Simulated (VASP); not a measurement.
# TePt (R-3m) in VASP: single point with PBE+D3(BJ)

Aim: the single point of TePt with PBE+D3(BJ).

All numbers are computed with VASP 6.6.1; they aren't measurements. Logs are shortened: lines on timing, memory, paths and dates and some standing lists are left out, and cuts for length are marked.

**1. Starting point**

The structure is trigonal, space group R-3m (No. 166). Conventional cell: a = 3.972 Å, b = 3.972 Å, c = 19.644 Å, α = 90.00°, β = 90.00°, γ = 120.00°. Te (site symmetry 3m) has 3 Pt at 2.61 Å as nearest neighbours. Around Pt (site symmetry 3m) lie 3 Te at 2.61 Å and 3 Pt at 2.72 Å.

**2. Single point, PBE+D3(BJ)**

Contents of INCAR:

```
PREC     = Accurate       # precision mode
ENCUT    = 520            # plane-wave cutoff, eV
EDIFF    = 1E-6           # SCF threshold, eV
ISMEAR   = 0              # smearing method
SIGMA    = 0.1            # smearing width, eV
LREAL    = False          # projectors in reciprocal space
LASPH    = True           # aspherical terms in the spheres
NELM     = 100            # most SCF steps
ALGO     = Fast           # electronic algorithm
ISIF     = 2              # what is computed and relaxed
LWAVE    = False          # write WAVECAR
LCHARG   = False          # write CHGCAR
GGA      = PE             # functional
IVDW     = 12             # dispersion correction
NBANDS   = 24             # bands
```

Contents of KPOINTS:

```
regular mesh
0
Gamma
  12 12 12
```

Contents of POSCAR:

```
TePt
1.0
    1.9858203221      1.1465138975      6.5480036468
   -1.9858203221      1.1465138975      6.5480036468
    0.0000000000     -2.2930277950      6.5480036468
Te Pt
2 2
Direct
    0.6005213538      0.6005213538      0.6005213538
    0.3994786462      0.3994786462      0.3994786462
    0.8707139636      0.8707139636      0.8707139636
    0.1292860364      0.1292860364      0.1292860364
```

Potentials or basis: VASP PAW PBE potentials, release 64 (Te, Pt).

Command:

```
$ cat potpaw_PBE.64/Te/POTCAR potpaw_PBE.64/Pt/POTCAR > POTCAR
$ mpirun -np 1 vasp_std > vasp.out
```

OUTCAR:

```text
PREC = Accurate
   ENCUT = 520
   EDIFF = 1E-6
   ISMEAR = 0
   LREAL = False
   LASPH = True
   NELM = 100
   ISIF = 2
   GGA = PE
   IVDW = 12
 IVDW          = 12

 ion  position               nearest neighbor table
   1  0.601  0.601  0.601-   3 2.61   3 2.61   3 2.61   2 3.47   2 3.47   2 3.47   4 3.55   4 3.55
                             4 3.55
   2  0.399  0.399  0.399-   4 2.61   4 2.61   4 2.61   1 3.47   1 3.47   1 3.47   3 3.55   3 3.55
                             3 3.55
   3  0.871  0.871  0.871-   1 2.61   1 2.61   1 2.61   4 2.72   4 2.72   4 2.72   2 3.55   2 3.55
                             2 3.55
   4  0.129  0.129  0.129-   2 2.61   2 2.61   2 2.61   3 2.72   3 2.72   3 2.72   1 3.55   1 3.55
                             1 3.55

  LATTYP: Found a trigonal (rhomboedric) cell.
 ALAT       =     6.9378907621
 COS(alpha) =     0.8361467794

  Lattice vectors:

 A1 = (   1.9858203221,   1.1465138975,   6.5480036468)
 A2 = (  -1.9858203221,   1.1465138975,   6.5480036468)
 A3 = (   0.0000000000,  -2.2930277950,   6.5480036468)

Analysis of symmetry for initial positions (statically):
=====================================================================
 Subroutine PRICEL returns:
 Original cell was already a primitive cell.

 Routine SETGRP: Setting up the symmetry group for a
 trigonal (rhombohedral) supercell.

 Subroutine GETGRP returns: Found 12 space group operations
 (whereof 12 operations were pure point group operations)
 out of a pool of 12 trial point group operations.

The static configuration has the point symmetry D_3d.

Analysis of symmetry for dynamics (positions and initial velocities):
=====================================================================
 Subroutine PRICEL returns:
 Original cell was already a primitive cell.

 Routine SETGRP: Setting up the symmetry group for a
 trigonal (rhombohedral) supercell.

 Subroutine GETGRP returns: Found 12 space group operations
 (whereof 12 operations were pure point group operations)
 out of a pool of 12 trial point group operations.

The dynamic configuration has the point symmetry D_3d.

 Subroutine INISYM returns: Found 12 space group operations
 (whereof 12 operations are pure point group operations),
 and found     1 'primitive' translations

----------------------------------------------------------------------------------------

                                     Primitive cell

  volume of cell :      89.4498

  direct lattice vectors                    reciprocal lattice vectors
     1.985820322  1.146513897  6.548003647     0.251785116  0.145368204  0.050906101
    -1.985820322  1.146513897  6.548003647    -0.251785116  0.145368204  0.050906101
[... 97 lines left out ...]
   POTIM  = 0.5000    time-step for ionic-motion
   TEBEG  =    0.0;   TEEND  =   0.0 temperature during run
   PSTRESS=    0.0 pullay stress
   NELECT =      32.0000    total number of electrons
   NUPDOWN=      -1.0000    fix difference up-down
   EMIN   =  10.00;   EMAX   =-10.00  energy-range for DOS
   EFERMI =   0.00;   METHOD = LEGACY
   ISMEAR =     0;   SIGMA  =   0.10  broadening in eV -4-tet -1-fermi 0-gaus
   EFERMI_NEDOS =   21; number of points for ismear=-14 and -15
   IALGO  =     68    algorithm
   IMIX   =      4    mixing-type and parameters
     AMIX     =   0.40;   BMIX     =  1.00
     AMIX_MAG =   1.60;   BMIX_MAG =  1.00
  volume/ion in A,a.u.               =      22.36       150.91
  Fermi-wavevector in a.u.,A,eV,Ry     =   1.162158  2.196159 18.376167  1.350610
  Thomas-Fermi vector in A             =   2.298722
   LORBIT       =      0    0 simple, 1 ext, 2 COOP (PROOUT), +10 PAW based schemes
   GGA     = PE    functional components
   LHFCALC =     F    Hartree Fock is set to
   AEXX    =    0.0000 exact exchange contribution
   IVDW    =    12    specifies the selected vdW correction
   LEPSILON=     F    determine dielectric tensor
   LRPA    =     F    only Hartree local field effects (RPA)
 non-spin polarized calculation
 RMM-DIIS sequential band-by-band and
 Gauss-broadening in eV      SIGMA  =   0.10
  energy-cutoff  :      520.00
  volume of cell :       89.45
 maximum number of plane-waves:      2440
 NGX is ok and might be reduce to    54
   NGX = 25   NGY = 25   NGZ = 25

 number of electron      31.9999999 magnetization

 Free energy of the ion-electron system (eV)
  ---------------------------------------------------
  ext. energy  EPLUGINS =         0.00000000
  ---------------------------------------------------
  free energy    TOTEN  =       -19.79329063 eV

  energy without entropy =      -19.78446548  energy(sigma->0) =      -19.78887806

 E-fermi :   8.5912     XC(G=0): -10.9886

 val. band max:        8.5905185076   @ k =   0.5000   0.1667   0.0833
 cond. band min:       8.5947975863   @ k =   0.5000   0.1667   0.1667
 fundamental gap:      0.0042790787
 Fermi energy:         8.5911765036

 k-point     1 :       0.0000    0.0000    0.0000
  band No.  band energies     occupation
      1      -4.7846      2.00000
      2      -3.0481      2.00000
      3       1.7348      2.00000
      4       3.1787      2.00000
      5       3.1787      2.00000
      6       3.8730      2.00000
[... 637 lines left out ...]
     23      16.3548      0.00000
     24      17.9071      0.00000

 [... further k-points ...]

------------------------ aborting loop because EDIFF is reached ----------------------------------------

 Edisp (eV)   -2.35934

 E8    (eV) :    -1.0837

  FORCE on cell =-STRESS in cart. coord.  units (eV):
  Direction    XX          YY          ZZ          XY          YZ          ZX
  --------------------------------------------------------------------------------------
  -------------------------------------------------------------------------------------
  Total      -0.18472    -0.18472    -0.14017     0.00000     0.00000     0.00000
  in kB      -3.30857    -3.30857    -2.51071     0.00000     0.00000     0.00000
  external pressure =       -3.04 kB  Pullay stress =        0.00 kB

 VOLUME and BASIS-vectors are now :
 -----------------------------------------------------------------------------
  energy-cutoff  :      520.00
  volume of cell :       89.45
      direct lattice vectors                 reciprocal lattice vectors
     1.985820322  1.146513897  6.548003647     0.251785116  0.145368204  0.050906101
    -1.985820322  1.146513897  6.548003647    -0.251785116  0.145368204  0.050906101
     0.000000000 -2.293027795  6.548003647     0.000000000 -0.290736409  0.050906101

 POSITION                                       TOTAL-FORCE (eV/Angst)
 -----------------------------------------------------------------------------------
      0.00000      0.00000     11.79665         0.000000     -0.000000     -0.023137
      0.00000      0.00000      7.84736         0.000000      0.000000      0.023137
      0.00000      0.00000     17.10431         0.000000     -0.000000      0.008048
      0.00000      0.00000      2.53970         0.000000      0.000000     -0.008048
 -----------------------------------------------------------------------------------
    total drift:                                0.000000     -0.000000      0.000000

  FREE ENERGIE OF THE ION-ELECTRON SYSTEM (eV)
  ---------------------------------------------------
  free  energy   TOTEN  =       -22.1526352946 eV

  energy  without entropy=      -22.1438101428  energy(sigma->0) =      -22.14822272
```

OSZICAR:

```text
N       E                     dE             d eps       ncg     rms          rms(c)
DAV:   1     0.166454134186E+03    0.16645E+03   -0.14103E+04  9072   0.118E+03
DAV:   2    -0.134331309583E+02   -0.17989E+03   -0.16660E+03 10920   0.227E+02
DAV:   3    -0.203114128213E+02   -0.68783E+01   -0.67759E+01 11224   0.442E+01
DAV:   4    -0.203987702073E+02   -0.87357E-01   -0.87332E-01 10568   0.546E+00
DAV:   5    -0.204005484268E+02   -0.17782E-02   -0.17782E-02 11464   0.744E-01    0.158E+01
RMM:   6    -0.199204398163E+02    0.48011E+00   -0.13208E+00  9074   0.664E+00    0.887E+00
RMM:   7    -0.198254915419E+02    0.94948E-01   -0.19864E-01  9089   0.207E+00    0.340E+00
RMM:   8    -0.197941563358E+02    0.31335E-01   -0.12066E-01  9340   0.210E+00    0.687E-01
RMM:   9    -0.197932947498E+02    0.86159E-03   -0.14790E-02  9675   0.681E-01    0.172E-01
RMM:  10    -0.197932684320E+02    0.26318E-04   -0.17477E-03 10531   0.247E-01    0.119E-01
RMM:  11    -0.197932855036E+02   -0.17072E-04   -0.37065E-04 10415   0.116E-01    0.353E-02
RMM:  12    -0.197932939177E+02   -0.84141E-05   -0.11106E-04 10387   0.599E-02    0.227E-02
RMM:  13    -0.197932925806E+02    0.13371E-05   -0.19501E-05 10572   0.244E-02    0.118E-02
RMM:  14    -0.197932906858E+02    0.18948E-05   -0.49599E-06  8942   0.119E-02    0.283E-03
RMM:  15    -0.197932906342E+02    0.51607E-07   -0.76985E-07  6050   0.495E-03
   1 F= -.22152635E+02 E0= -.22148223E+02  d E =-.882515E-02
```

stdout:

```text
POSCAR found type information on POSCAR TePt
 POSCAR found :  2 types and       4 ions
 scaLAPACK will be used
 LDA part: xc-table for (Slater+PW92), standard interpolation
 POSCAR, INCAR and KPOINTS ok, starting setup
 FFT: planning ... GRIDC
 FFT: planning ... GRID_SOFT
 FFT: planning ... GRID
 WAVECAR not read
 entering main loop
```

Run time: 24 min. Hardware: 1 thread of Intel Xeon Platinum 8259CL at 2.50GHz (Skylake/Cascade Lake), shared host; peak memory 0.62 GiB.

Results:

| Property | Result |
| --- | --- |
| Free energy | -22.1526 eV |
| Pressure | -0.3 GPa |
| Largest force | 0.023 eV/Å |
| Band gap on the k mesh | none (metal or under the smearing width) |
| Dispersion energy per atom | -0.590 eV |

Forces on the atoms (eV/Å):
```
Te   0.000  0.000 -0.023
Te   0.000  0.000  0.023
Pt   0.000  0.000  0.008
Pt   0.000  0.000 -0.008
```

Levels at points of the mesh, in eV from the Fermi level:
| k point | band 13 | band 14 | band 15 | band 16 | band 17 | band 18 | band 19 | band 20 |
| --- | --- | --- | --- | --- | --- | --- | --- | --- |
| (0.00, 0.00, 0.00) | -1.70 | 0.54 | 0.54 | 0.91 | 1.30 | 2.86 | 2.86 | 4.71 |
| (0.50, 0.00, 0.00) | -2.44 | -1.95 | -1.81 | -0.93 | 0.35 | 1.21 | 2.03 | 3.82 |
| (0.50, 0.50, 0.00) | -2.41 | -1.79 | -1.74 | -1.34 | -1.12 | 2.61 | 3.99 | 4.88 |
| (0.50, 0.50, 0.50) | -1.65 | -1.63 | 1.25 | 1.25 | 1.77 | 1.77 | 3.60 | 4.58 |

Caveat: pairwise dispersion overbinds metals, which lowers pressure and volume.
